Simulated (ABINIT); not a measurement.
The system is FeO2.

```
Fe O
1.0
     1.49585    0.86363    4.92114
    -1.49585    0.86363    4.92114
     0.00000   -1.72726    4.92114
Fe O
1 2
Direct
  0.50000 0.50000 0.50000
  0.23208 0.23208 0.23208
  0.76792 0.76792 0.76792
```

The cell comes from a database or a generator and needn't be the stable form of this composition.

Base run:

* Program: ABINIT 10.8.3 (patched build)
* Functional: PBEsol
* Potentials or basis: PseudoDojo NC SR PBEsol v0.4.1 standard
* Cutoff: 1116 eV
* k mesh: 8 × 8 × 8
* Occupations: fermi-dirac, width 0.05 eV
* Spin: collinear spin, ferromagnetic start
* Starting moments: [3.0, 0.0, 0.0] μB

Its results: band gap on the k mesh none (metal or under the smearing width); pressure -25.6 GPa; net moment 2.00 μB per cell; site moments Fe +1.92; O +0.02 μB; largest force 1.643 eV/Å.

Question: The run is repeated on the same cell with these changes: functional from PBEsol to LDA; potentials or basis from PseudoDojo NC SR PBEsol v0.4.1 standard to PseudoDojo NC SR LDA v0.4.1 standard; cutoff from 1116 eV to 1252 eV. What comes out?

Answer: Band gap on the k mesh none (metal or under the smearing width); pressure -29.6 GPa; net moment 2.00 μB per cell; site moments Fe +1.89; O +0.03 μB; largest force 2.027 eV/Å.

Caveats: a cell with one magnetic atom can't hold antiferromagnetic order, which such compounds often take; semilocal functionals often make such compounds metallic where correlation or magnetic order opens a gap, which also shifts bond lengths; forces of over 1 eV/Å show positions far from the minimum, so gaps and moduli don't describe the material at rest; so large a pressure means that the cell lies far from this level's equilibrium, or that cutoff or potentials fall short (some runs); the pressure on the cell as given is tens of GPa (some runs).

Wall time of the runs with 3 atoms in the input: PBEsol single point, 2.8 min on 4 MPI ranks of Intel Xeon 6975P-C (Granite Rapids); LDA single point, 4.1 min on 4 MPI ranks of Arm Neoverse V2. Launch command: `mpirun --bind-to none -np 4 abinit run.abi > log 2>&1`. Each time covers all that its run computed. The hosts were shared, so the times are rough.
